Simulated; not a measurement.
NbInO4 (P2/c) from a database of computed structures, relaxed with r2SCAN. The symmetry is P2/c (No. 13, monoclinic); a = 4.858 Å, b = 5.797 Å, c = 5.153 Å, β = 91.0° in the conventional setting, 12.09 Å³ an atom. Around Nb lie 6 O at 1.88–2.16 Å; around In lie 6 O at 2.12–2.24 Å; around O lie 1 Nb at 1.88 Å and 2 In at 2.16–2.24 Å; around O lie 2 Nb at 1.98–2.16 Å and 1 In at 2.12 Å.

The questions ask for values computed with a plane-wave code on this geometry. No magnetic order and no zero-point or thermal motion.

Given (6×4×6 mesh): With r2SCAN the valence top lies at k = (0.318, 0, -0.255) and the conduction bottom at k = (0.161, 0, 0.479), 3.77 eV higher; the smallest vertical gap, at Z, is 3.88 eV.

Q: Estimate the gap with HSE06 on 4×4×4.

A: The HSE06 gap is indirect, 4.81 eV (k = (0.318, 0, -0.255) to k = (0.161, 0, 0.479)), below the direct gap of 4.94 eV at Z. The gap differs by +1.04 eV from r2SCAN's.

Q: What does PBE0 give for the gap (4×4×4 mesh)?

A: PBE0 gives an indirect gap of 5.57 eV, from k = (0.318, 0, -0.255) to k = (0.161, 0, 0.479); the least direct gap is 5.69 eV at Z. The gap differs by +1.80 eV from r2SCAN's.

Q: What do these levels agree on?

A: Among these functionals the gap stays indirect.

Where an edge lies off the special points, it is a point of the mesh or the k point where a search put PBE's edge or least direct gap, reused for the other functionals, whose own edges may lie a little apart.

Coordinates of k points refer to the reciprocal vectors of the primitive cell of the runs.

The meshes of the hybrids are coarse, so their gaps aren't converged to the digits shown.

PBE's own run along the path (3.29 eV) came before the search for the edges and missed one, so it isn't listed.

Cost: 7 timed runs behind this (inputs of 12 atoms) took 3.4 s to 1.7 min of wall time each (median 16 s), on one NVIDIA H100 GPU, with 2 threads of AMD EPYC 7R13 (Zen 3). Among them: r2SCAN single point, 3.4 s; PBE relaxation, 7.5 s; PBE band structure, 13 s; r2SCAN relaxation, 16 s; HSE06 single point, 83 s; PBE0 single point, 1.7 min. The times give a sense of scale, and aren't a controlled comparison. The hosts were shared, so the times are rough. The program was a development build.
